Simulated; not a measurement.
# TiSi under changes of volume

One of the cells (14.630 Å³/atom); the others are scaled copies at fixed shape and fractional positions:

```
Ti Si
1.0
     1.81618   -2.11762    0.00000
     1.81618    2.11762    0.00000
     0.00000    0.00000    3.80393
Ti Si
1 1
Direct
  0.50000 0.50000 0.00000
  0.00000 0.00000 0.50000
```

The cell comes from a database or a generator and needn't be the stable form of this composition.

| Quantity | Value |
| --- | --- |
| Program | unnamed code |
| Functional | PBE |
| Potentials or basis | built-in PAW earlier set |
| Cutoff | 740 eV (not typed: the program's choice for these potentials) |
| k mesh | 10 × 10 × 7 |
| Occupations | fermi-dirac, width 0.05 eV |
| Spin | no spin polarisation |

| volume (Å³/atom) | energy over the lowest point (meV/atom) | pressure (GPa) |
| --- | --- | --- |
| 13.752 | ? | ? |
| 14.045 | 10.99 | 6.1 |
| 14.337 | 2.71 | 3.0 |
| 14.630 | 0.00 | 0.1 |
| 14.922 | 2.34 | -2.6 |
| 15.215 | 9.23 | -4.9 |
| 15.508 | 20.24 | -7.1 |

Question: What does the run at 13.752 Å³/atom give?

Answer: Energy over the lowest point 25.39 meV/atom; pressure 9.6 GPa.

Worked out: A Birch-Murnaghan fit of order 3 (a polynomial in V^(-2/3)) to the other rows has its minimum at 14.64 Å³/atom with B0 = V·E''(V) = 138 GPa and B' = 4.2 at fixed shape and positions, which overstates the stiffness. It gives 25.52 meV/atom at 13.752 Å³/atom, against the run's 25.39, and -dE/dV = 9.8 GPa, against 9.6.

Energies are extrapolated to zero smearing.

Timing: 7 timed runs behind this (PBE single point; inputs of 2 atoms) took 2.9 to 4.4 s of wall time each (median 4.1 s), on 2 threads of Arm Neoverse V1. Launch command: `dft run input.yaml --threads 2 --pin off --max-ram 5632MiB --backend cpu --events-out ev --progress --plain --runs-dir out`. The hosts were shared, so the times are rough. The program was a development build.
